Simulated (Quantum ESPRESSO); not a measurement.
CoCN: equation of state with PBE

The system is CoCN.

```xyz
3
Lattice="1.4020 0.8094 3.6070 -1.4020 0.8094 3.6070 0.0000 -1.6189 3.6070" Properties=species:S:1:pos:R:3 pbc="T T T"
Co    0.0000    0.0000    0.0271
N     0.0000    0.0000    6.0797
C     0.0000    0.0000    4.8141
```

The cell comes from a database or a generator and needn't be the stable form of this composition.

* Program: Quantum ESPRESSO 7.5
* Task: equation of state
* Functional: PBE
* Potentials or basis: SSSP 1.3 efficiency PBE
* Cutoff: 816 eV
* Density cutoff: 6531 eV
* k mesh: 11 × 11 × 11
* Occupations: fermi-dirac, width 0.05 eV
* Spin: collinear spin, ferromagnetic start
* Starting moments: [2.0, 0.0, 0.0] μB

```json
{
  "Equilibrium volume": "8.15 Å³/atom",
  "Bulk modulus at fixed shape and positions": "286 GPa",
  "Pressure derivative of the bulk modulus": "4.4"
}
```

Energy against volume, from the lowest point:
```csv
volume (Å³/atom),energy (meV/atom)
7.695,24.97
7.859,9.77
8.023,1.69
8.187,0.00
8.350,4.06
8.514,13.28
8.678,27.12
```

All runs of the series together: 12 min on 2 threads of Intel(R) Xeon(R) 6975P-C (Granite Rapids), with other jobs on the host.

Caveat: the cell was scaled at fixed shape and fractional positions, which overstates the stiffness of a crystal with free parameters, most of all of layers and chains.
